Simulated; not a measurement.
# Nb (Im-3m): a series of runs

One crystal, Nb, is run at these levels: LDA, PBE, BLYP, PBEsol+D3(BJ); tasks: band structure.

Program: an electronic-structure code. These are calculated values, not measurements. Logs are shortened: lines on timing, memory, paths and dates and some standing lists are left out, and cuts for length are marked.

**1. Starting point**

It takes space group Im-3m (No. 229, cubic). Conventional cell: a = 3.328 Å, b = 3.328 Å, c = 3.328 Å, α = 90.00°, β = 90.00°, γ = 90.00°. Around Nb (site symmetry m-3m) lie 8 Nb at 2.88 Å.

**2. Band structure, LDA**

input.yaml reads:

```yaml
crystal:
  lattice:
    - [-1.66395, 1.66395, 1.66395]
    - [1.66395, -1.66395, 1.66395]
    - [1.66395, 1.66395, -1.66395]
  atoms:
    - { symbol: Nb, position: [0.0, 0.0, 0.0] }
kpoints:
  mp_grid: { grid: [11, 11, 11] }
  band_path:
    path:
      - [0.0, 0.0, 0.0]
      - [0.5, -0.5, 0.5]
      - [0.0, 0.0, 0.5]
      - [0.0, 0.0, 0.0]
      - [0.25, 0.25, 0.25]
      - [0.5, -0.5, 0.5]
    npoints: 8
scf:
  occupations: { method: fermi_dirac, width: 0.05 }
hamiltonian:
  xc: lda
  pseudopotentials: { kind: all_electron, lapw: { basis_error: 0.001 } }
output:
  forces: true
  stress: true
  eigenvalues: true
```

Potentials or basis: all-electron LAPW, scalar-relativistic.

Launch:

```
> dft run input.yaml --threads 1 --pin off --max-ram 3072MiB --backend cpu --events-out ev --progress --plain --runs-dir out
```

Output:

```text
Warning: RAYON_NUM_THREADS=1 ignored (pool sized by the plan → 1); use --threads N
LAPW: plane waves up to 7.534 Å⁻¹, error target 1.0e-3 eV per atom; small_component_spin mean_spin; Nb in spheres of 1.441 Å, 29 of its electrons in bands, Dirac shells [] (how accurate: hamiltonian.pseudopotentials.lapw.basis_error, Limitations)
Engine: dft, aarch64-unknown-linux-gnu
Pseudopotentials: kind: all_electron
Pseudopotential: Nb, LAPW, valence charge 29, lapw/all_electron/scalar/gaussian/Nb, Koelling and Harmon's equation, gaussian nucleus
Functional definition: SPW92
  exchange = slater_x
  correlation = pw_c
Crystal: 1 atoms, lattice volume = 18.428 Å³
Basis set: ecut = 216.24189607432504 eV, 135 PW (Γ), exchange–correlation at level 2
Bands: 19, of which v1, the nominal top of the filled ones, is band 15 counted from 1 (14 counted from 0)
Symmetry: 48 space group operations
Space group: Im-3m (ITA 229), of the structure as read, at distance tolerance 2.6e-5 Å
k-points: 56 of 1331
Non-local potential: Nb, projectors of the file, none
Initial density: superposition of atomic densities (chi_scale 0.1, normalization cell)
Initial wavefunctions: plane waves of lowest kinetic energy (no species holds an atomic orbital)
Functional: x = slater, c = lda
iter 1 solved again at ethr=7.63e-4 eV; its pass at ethr=1.00e-1 eV (dr2=2.21e-1 eV) is discarded
SCF iter   1: F=—  HF=-103836.627218 eV  |F-HF|=—  |Δ(HF+E_count)|=         —  Δρ=4.12e-2  dr2=2.22e-1  ethr=7.63e-4  ⟨swp⟩=2.6  Hψ=6552  notcnv=0
preconditioner: auto → none  [insulator: Δε(μ)=0.113 eV  Ē_g=7.741 eV  σ=0.050 eV  W_gap=0.51  n_scr=12 (ndim 8)  ℏωp=19.3 eV  f_vac=0.000  D(μ)=0.99/eV (n_scr^D=12)  ε∞_Penn≈7.2]
iter 2 solved again at ethr=3.35e-5 eV; its pass at ethr=7.63e-4 eV (dr2=9.70e-3 eV) is discarded
SCF iter   2: F=—  HF=-103836.127293 eV  |F-HF|=—  |Δ(HF+E_count)|=   5.00e-1  Δρ=9.74e-3  dr2=9.72e-3  ethr=3.35e-5  ⟨swp⟩=2.0  Hψ=5412  notcnv=0
SCF iter   3: F=—  HF=-103836.113336 eV  |F-HF|=—  |Δ(HF+E_count)|=         —  Δρ=3.49e-3  dr2=1.12e-3  ethr=3.35e-5  ⟨swp⟩=2.0  Hψ=3064  notcnv=0
the basis was enlarged: its passes take 122.3 KiB over the memory plan, 1 of 1 planned eigensolver slots
SCF iter   4: F=—  HF=-103836.112316 eV  |F-HF|=—  |Δ(HF+E_count)|=   1.02e-3  Δρ=4.60e-4  dr2=1.71e-5  ethr=3.87e-6  ⟨swp⟩=2.0  Hψ=3066  notcnv=0
SCF iter   5: F=—  HF=-103836.112308 eV  |F-HF|=—  |Δ(HF+E_count)|=   8.00e-6  Δρ=3.81e-5  dr2=1.30e-7  ethr=5.90e-8  ⟨swp⟩=2.0  Hψ=3066  notcnv=0
SCF iter   6: F=-103836.112308 eV  HF=-103836.112308 eV  |F-HF|=1.09e-9  |Δ(HF+E_count)|=   4.97e-8  Δρ=1.04e-6  dr2=1.22e-10  ethr=4.50e-10  ⟨swp⟩=2.0  Hψ=3069  notcnv=0
SCF 1 converged in 6 iterations: F = -103836.112308 eV  dr2 = 1.22e-10
NSCF: frozen V_eff on 41 k-points
SCF converged after 6 iterations
Free energy (F): -103836.112308 eV
Harris-Foulkes:  -103836.112308 eV  (|F-HF|=1.09e-9)
Internal energy: -103836.097165 eV  (E = F + TS)
E sigma→0 (E₀):  -103836.104737 eV
Entropy (-TS):   -0.015143 eV (-15.143 meV/atom)
Fermi energy:    19.101112 eV
--- Per-component energies (eV) ---
  E_band       = -3716.478250
  E_kinetic    = 107391.436665
  E_xc         = -3128.496252
  E_electrostatic = -208099.037578  (all electrons and nuclei)
  E_smearing   = -0.015143  (= −TS)
  E_closure    = 0.000000  (closes the sum)
  E_atoms      = -103824.909646  (free atoms, spherical and without spin; not in F)
  Σ components = -103836.112308   (vs F -103836.112308, Δ=0.00e0)
  Basis errors (estimates in eV, not in F): energy 2.5e-4 per atom: plane waves 2.0e-4 (1.1e-4 summed), levels above the bands 7.5e-86, relativity 3.7e-9, radial functions 4.4e-5, core shells 9.9e-8; eigenvalues (radial functions only) 2.9e-6; not estimated: angular momenta, meshes, grids; target (lapw.basis_error) 1.0e-3; muffin-tin radii Nb 1.441 Å
--- Forces (eV/Å), atoms counted from 1 ---
  atom   1  Nb    -0.00000000    -0.00000000     0.00000000
  max |Σ_I F_I| component: 1.07e-31 eV/Å
--- Stress (GPa, compression-positive) ---
      -11.561769       0.000000       0.000000
        0.000000     -11.561769       0.000000
        0.000000       0.000000     -11.561769
  P = ⅓ Tr σ = -11.5618 GPa (-115.618 kbar)
--- Band table (eV; the first three rows and the last of 56) ---
  k-point 0: bands = ["-322.8103", "-322.8103", "-322.8103", "-173.0710", "-173.0710", "-173.0539", "-173.0539", "-173.0539", "-35.0991", "-10.4973", "-10.4973", "-10.4973", "13.2645", "19.4878", "19.4878", "19.4878", "22.3141", "22.3141", "33.2486"]
  k-point 1: bands = ["-322.8103", "-322.8103", "-322.8103", "-173.0710", "-173.0710", "-173.0539", "-173.0539", "-173.0539", "-35.0814", "-10.6061", "-10.5306", "-10.4981", "13.5932", "19.2904", "19.4343", "19.8050", "22.0367", "22.3175", "33.5016"]
  k-point 2: bands = ["-322.8103", "-322.8103", "-322.8103", "-173.0710", "-173.0710", "-173.0539", "-173.0539", "-173.0539", "-35.0336", "-10.8911", "-10.6189", "-10.5004", "14.4535", "18.8078", "19.1876", "20.7242", "21.7338", "22.3637", "33.8047"]
  k-point 55: bands = ["-322.8103", "-322.8103", "-322.8103", "-173.0710", "-173.0710", "-173.0539", "-173.0539", "-173.0539", "-34.7182", "-11.3767", "-11.3568", "-11.3568", "15.6256", "15.6773", "24.0121", "24.0121", "24.4486", "27.5622", "28.7800"]
```

Wall time 4 s (1 thread of Arm Neoverse V2, shared host); peak memory 0.24 GiB.

What came out:

```
Free energy             : -103836.1123 eV
Pressure                : -11.6 GPa
Band gap along the path : none (metal or under the smearing width)
```

Levels at the corners of the path, in eV from the Fermi level:
```tsv
point	band 10	band 11	band 12	band 13	band 14	band 15	band 16	band 17	band 18	band 19
Γ	-29.60	-29.60	-29.60	-5.84	0.39	0.39	0.39	3.21	3.21	14.15
H	-30.48	-30.48	-30.48	-3.57	-3.57	5.50	5.50	5.50	8.90	8.90
N	-30.88	-30.00	-29.61	-3.60	-1.57	2.27	3.23	3.89	6.25	11.58
Γ	-29.60	-29.60	-29.60	-5.84	0.39	0.39	0.39	3.21	3.21	14.15
P	-30.25	-30.25	-30.25	-1.03	-1.03	-1.03	4.02	4.02	9.09	11.76
H	-30.48	-30.48	-30.48	-3.57	-3.57	5.50	5.50	5.50	8.90	8.90
```

**3. Band structure, PBE, spin-orbit coupling, no magnetisation**

Changes to input.yaml since step 2:

```diff
@@ -8,3 +8,3 @@
 kpoints:
-  mp_grid: { grid: [11, 11, 11] }
+  mp_grid: { grid: [8, 8, 8] }
   band_path:
@@ -17,3 +17,3 @@
       - [0.5, -0.5, 0.5]
-    npoints: 8
+    npoints: 10
 scf:
@@ -21,4 +21,7 @@
 hamiltonian:
-  xc: lda
+  xc: pbe
   pseudopotentials: { kind: all_electron, lapw: { basis_error: 0.001 } }
+magnetization:
+  noncollinear: true
+  spin_orbit: true
 output:
```

Potentials or basis: all-electron LAPW, relativistic spinors.

Launch:

```
> dft run input.yaml --threads 1 --pin off --max-ram 3072MiB --backend cpu --events-out ev --progress --plain --runs-dir out
```

Output:

```text
Warning: RAYON_NUM_THREADS=1 ignored (pool sized by the plan → 1); use --threads N
LAPW: plane waves up to 7.604 Å⁻¹, error target 1.0e-3 eV per atom; Dirac's equation on spinors; Nb in spheres of 1.441 Å, 29 of its electrons in bands (how accurate: hamiltonian.pseudopotentials.lapw.basis_error, Limitations)
[... 2 set-up lines as earlier in the session ...]
Pseudopotential: Nb, LAPW, valence charge 29, lapw/all_electron/dirac/gaussian/Nb, Dirac's equation, gaussian nucleus
Functional definition: PBE
  parameter kappa = 0.804
  parameter beta = 0.06672455060314922
  exchange = pbe_x(kappa = kappa, mu = beta*pi^2/3)
  correlation = pbe_c(beta = beta)
non-collinear run that drives no moment, with spin-orbit: no starting moment large enough to seed its density (crystal.atoms[].spin), no starting occupations that ask for one, no magnetisation constraint and no magnetic field, so the semilocal B_xc is pinned to zero
Crystal: 1 atoms, lattice volume = 18.428 Å³
Basis set: ecut = 220.3106111179571 eV, 141 PW (Γ), exchange–correlation at level 2
Bands: 38, of which v1, the nominal top of the filled ones, is band 29 counted from 1 (28 counted from 0)
Symmetry: 48 space group operations + 48 with time reversal
Magnetic group: BNS 229.141 (UNI 1643), of the structure as read, at distance tolerance 2.6e-5 Å
k-points: 29 of 512
[... 3 set-up lines as earlier in the session ...]
Functional: x = pbe(κ = 0.804, μ = 0.2195149727645171), c = pbe(β = 0.06672455060314922)
iter 1 solved again at ethr=7.78e-4 eV; its pass at ethr=1.00e-1 eV (dr2=2.26e-1 eV) is discarded
SCF iter   1: F=—  HF=-103959.844984 eV  |F-HF|=—  |Δ(HF+E_count)|=         —  Δρ=4.16e-2  dr2=2.27e-1  dr2_m=0.00e0 (ungated)  ethr=7.78e-4  |M|=0.00e0 ∫|m|=0.00e0 μB  β_m=0.30  ⟨swp⟩=2.6  Hψ=6812  notcnv=0
preconditioner: auto → Kerker (q_TF=auto, 2.942 Å⁻¹)  [metal: Δε(μ)=0.084 eV  Ē_g=7.734 eV  σ=0.050 eV  W_gap=0.39  n_scr=12 (ndim 8)  ℏωp=19.3 eV  f_vac=0.000  D(μ)=0.80/eV (n_scr^D=12)]
spin=Noncollinear: Kerker preconditioning applied to the charge; magnetization (m_x, m_y, m_z) channels mix plain (no charge-response kernel on spin).
SCF iter   2: F=—  HF=-103959.507685 eV  |F-HF|=—  |Δ(HF+E_count)|=   3.37e-1  Δρ=2.85e-2  dr2=1.15e-1  dr2_m=0.00e0 (ungated)  ethr=7.78e-4  |M|=0.00e0 ∫|m|=0.00e0 μB  β_m=0.47  ⟨swp⟩=2.0  Hψ=3392  notcnv=0
SCF iter   3: F=—  HF=-103959.380970 eV  |F-HF|=—  |Δ(HF+E_count)|=   1.27e-1  Δρ=1.11e-2  dr2=2.26e-2  dr2_m=0.00e0 (ungated)  ethr=3.98e-4  |M|=0.00e0 ∫|m|=0.00e0 μB  β_m=0.67  ⟨swp⟩=2.0  Hψ=3166  notcnv=0
SCF iter   4: F=—  HF=-103959.380820 eV  |F-HF|=—  |Δ(HF+E_count)|=         —  Δρ=4.69e-3  dr2=4.87e-3  dr2_m=0.00e0 (ungated)  ethr=7.78e-5  |M|=0.00e0 ∫|m|=0.00e0 μB  β_m=0.84  ⟨swp⟩=2.0  Hψ=3160  notcnv=0
the basis was enlarged: its passes take 1.1 MiB over the memory plan, 1 of 1 planned eigensolver slots
iter 5 solved again at ethr=9.25e-7 eV; its pass at ethr=1.68e-5 eV (dr2=2.68e-4 eV) is discarded
SCF iter   5: F=—  HF=-103959.381262 eV  |F-HF|=—  |Δ(HF+E_count)|=   4.42e-4  Δρ=1.18e-3  dr2=2.68e-4  dr2_m=0.00e0 (ungated)  ethr=9.25e-7  |M|=0.00e0 ∫|m|=0.00e0 μB  β_m=0.92  ⟨swp⟩=2.0  Hψ=5346  notcnv=0
SCF iter   6: F=—  HF=-103959.381274 eV  |F-HF|=—  |Δ(HF+E_count)|=   1.19e-5  Δρ=2.54e-4  dr2=6.23e-6  dr2_m=0.00e0 (ungated)  ethr=9.24e-7  |M|=0.00e0 ∫|m|=0.00e0 μB  β_m=0.96  ⟨swp⟩=2.0  Hψ=3166  notcnv=0
SCF iter   7: F=—  HF=-103959.381276 eV  |F-HF|=—  |Δ(HF+E_count)|=   1.57e-6  Δρ=3.62e-5  dr2=1.36e-7  dr2_m=0.00e0 (ungated)  ethr=2.15e-8  |M|=0.00e0 ∫|m|=0.00e0 μB  β_m=0.98  ⟨swp⟩=2.0  Hψ=3166  notcnv=0
SCF iter   8: F=-103959.381276 eV  HF=-103959.381276 eV  |F-HF|=2.17e-9  |Δ(HF+E_count)|=   4.14e-8  Δρ=3.82e-6  dr2=1.20e-9  dr2_m=0.00e0 (ungated)  ethr=4.70e-10  |M|=0.00e0 ∫|m|=0.00e0 μB  ⟨swp⟩=2.7  Hψ=3209  notcnv=0
SCF 1 converged in 8 iterations: F = -103959.381276 eV  dr2 = 1.20e-9
NSCF: frozen V_eff on 51 k-points
SCF converged after 8 iterations
Magnetization: |M| = 0.0000 μB,  M = (+0.0000, +0.0000, +0.0000) μB
Absolute magnetization: 0.0000 μB (∫|m|)
  site 0: m = (+0.0000, +0.0000, +0.0000) μB, |m| = 0.0000 μB  (R = 1.44 Å)
Free energy (F): -103959.381276 eV
Harris-Foulkes:  -103959.381276 eV  (|F-HF|=2.17e-9)
Internal energy: -103959.369969 eV  (E = F + TS)
E sigma→0 (E₀):  -103959.375622 eV
Entropy (-TS):   -0.011306 eV (-11.306 meV/atom)
Fermi energy:    19.291353 eV
--- Per-component energies (eV) ---
  E_band       = -3713.559239
  E_kinetic    = 107608.577973
  E_xc         = -3240.600910
  E_electrostatic = -208327.347033  (all electrons and nuclei)
  E_smearing   = -0.011306  (= −TS)
  E_closure    = 0.000000  (closes the sum)
  E_atoms      = -103949.169186  (free atoms, spherical and without spin; not in F)
  Σ components = -103959.381276   (vs F -103959.381276, Δ=0.00e0)
  Basis errors (estimates in eV, not in F): energy 2.0e-4 per atom: plane waves 1.6e-4 (8.3e-5 summed), levels above the bands 5.0e-82, relativity 9.7e-8, radial functions 4.5e-5, core shells 9.4e-8; eigenvalues (radial functions only) 2.2e-6; not estimated: angular momenta, meshes, grids; target (lapw.basis_error) 1.0e-3; muffin-tin radii Nb 1.441 Å
--- Forces (eV/Å), atoms counted from 1 ---
  atom   1  Nb     0.00000000     0.00000000    -0.00000000
  max |Σ_I F_I| component: 9.65e-25 eV/Å
--- Stress (GPa, compression-positive) ---
       -2.287525       0.000000       0.000000
        0.000000      -2.287525       0.000000
        0.000000       0.000000      -2.287525
  P = ⅓ Tr σ = -2.2875 GPa (-22.875 kbar)
--- Band table (eV; the first three rows and the last of 29) ---
  k-point 0: bands = ["-333.7187", "-333.7187", "-318.2048", "-318.2048", "-318.2048", "-318.2048", "-174.4027", "-174.4027", "-174.4027", "-174.4027", "-171.5171", "-171.5171", "-171.5171", "-171.5171", "-171.5090", "-171.5090", "-34.9644", "-34.9644", "-11.8274", "-11.8274", "-9.6373", "-9.6373", "-9.6373", "-9.6373", "13.5474", "13.5474", "19.7356", "19.7356", "19.7356", "19.7356", "19.8457", "19.8457", "22.6136", "22.6136", "22.6136", "22.6136", "33.4861", "33.4863"]
  k-point 1: bands = ["-333.7187", "-333.7187", "-318.2048", "-318.2048", "-318.2048", "-318.2048", "-174.4027", "-174.4027", "-174.4027", "-174.4027", "-171.5171", "-171.5171", "-171.5171", "-171.5171", "-171.5090", "-171.5090", "-34.9321", "-34.9321", "-11.9062", "-11.9062", "-9.7885", "-9.7885", "-9.6670", "-9.6670", "14.1494", "14.1494", "19.4115", "19.4115", "19.6476", "19.6476", "20.3691", "20.3691", "22.1778", "22.1778", "22.6257", "22.6257", "33.9026", "33.9026"]
  k-point 2: bands = ["-333.7187", "-333.7187", "-318.2048", "-318.2048", "-318.2048", "-318.2048", "-174.4027", "-174.4027", "-174.4027", "-174.4027", "-171.5171", "-171.5171", "-171.5171", "-171.5171", "-171.5090", "-171.5090", "-34.8532", "-34.8532", "-12.1149", "-12.1149", "-10.1193", "-10.1193", "-9.7329", "-9.7329", "15.4538", "15.4538", "18.6713", "18.6713", "19.3081", "19.3081", "22.0121", "22.0121", "22.1143", "22.1143", "22.7658", "22.7658", "33.5824", "33.5824"]
  k-point 28: bands = ["-333.7187", "-333.7187", "-318.2048", "-318.2048", "-318.2048", "-318.2048", "-174.4027", "-174.4027", "-174.4027", "-174.4027", "-171.5171", "-171.5171", "-171.5171", "-171.5171", "-171.5090", "-171.5090", "-34.5814", "-34.5814", "-12.6025", "-12.6025", "-10.5515", "-10.5515", "-10.5515", "-10.5515", "15.8150", "15.8150", "15.8150", "15.8150", "24.7968", "24.7968", "24.7968", "24.7968", "24.9602", "24.9602", "27.8711", "27.8711", "28.4854", "28.4854"]
```

bands.tsv:

```text
[... 63 lines left out ...]
```

Run time: 28 s. Hardware: 1 thread of Arm Neoverse V2, shared host; peak memory 0.37 GiB.

What came out:

- Free energy: -103959.3813 eV
- Pressure: -2.3 GPa
- Band gap along the path: none (metal or under the smearing width)

Levels at the corners of the path, in eV from the Fermi level:
| point | band 25 | band 26 | band 27 | band 28 | band 29 | band 30 | band 31 | band 32 |
| --- | --- | --- | --- | --- | --- | --- | --- | --- |
| Γ | -5.74 | -5.74 | 0.44 | 0.44 | 0.44 | 0.44 | 0.55 | 0.55 |
| H | -3.48 | -3.48 | -3.48 | -3.48 | 5.51 | 5.51 | 5.51 | 5.51 |
| N | -3.51 | -3.51 | -1.48 | -1.48 | 2.29 | 2.29 | 3.33 | 3.33 |
| Γ | -5.74 | -5.74 | 0.44 | 0.44 | 0.44 | 0.44 | 0.55 | 0.55 |
| P | -1.06 | -1.06 | -0.92 | -0.92 | -0.92 | -0.92 | 4.13 | 4.13 |
| H | -3.48 | -3.48 | -3.48 | -3.48 | 5.51 | 5.51 | 5.51 | 5.51 |

Caveat: the k mesh is thin for a metal, which can move the energy by tens of meV per atom.

**4. Band structure, BLYP**

Changes to input.yaml since step 3:

```diff
@@ -8,3 +8,3 @@
 kpoints:
-  mp_grid: { grid: [8, 8, 8] }
+  mp_grid: { grid: [11, 11, 11] }
   band_path:
@@ -17,3 +17,3 @@
       - [0.5, -0.5, 0.5]
-    npoints: 10
+    npoints: 6
 scf:
@@ -21,7 +21,4 @@
 hamiltonian:
-  xc: pbe
+  xc: blyp
   pseudopotentials: { kind: all_electron, lapw: { basis_error: 0.001 } }
-magnetization:
-  noncollinear: true
-  spin_orbit: true
 output:
```

Potentials or basis: all-electron LAPW, scalar-relativistic.

Launch:

```
> dft run input.yaml --threads 1 --pin off --max-ram 3072MiB --backend cpu --events-out ev --progress --plain --runs-dir out
```

It took 4.3 s on 1 thread of Arm Neoverse V2, shared host; peak memory 0.24 GiB.

Results (log left out):

```yaml
Free_energy: -103958.5524 eV
Pressure: 4.1 GPa
Band_gap_along_the_path: none (metal or under the smearing width)
```

Levels at the corners of the path, in eV from the Fermi level:
| point | band 11 | band 12 | band 13 | band 14 | band 15 | band 16 | band 17 | band 18 |
| --- | --- | --- | --- | --- | --- | --- | --- | --- |
| Γ | -29.77 | -29.77 | -5.70 | 0.32 | 0.32 | 0.32 | 3.17 | 3.17 |
| H | -30.63 | -30.63 | -3.52 | -3.52 | 5.37 | 5.37 | 5.37 | 9.04 |
| N | -30.17 | -29.78 | -3.55 | -1.60 | 2.41 | 3.17 | 3.82 | 6.10 |
| Γ | -29.77 | -29.77 | -5.70 | 0.32 | 0.32 | 0.32 | 3.17 | 3.17 |
| P | -30.40 | -30.40 | -1.02 | -1.02 | -1.02 | 3.94 | 3.94 | 9.20 |
| H | -30.63 | -30.63 | -3.52 | -3.52 | 5.37 | 5.37 | 5.37 | 9.04 |

(Part 1 of 2 ends here.)
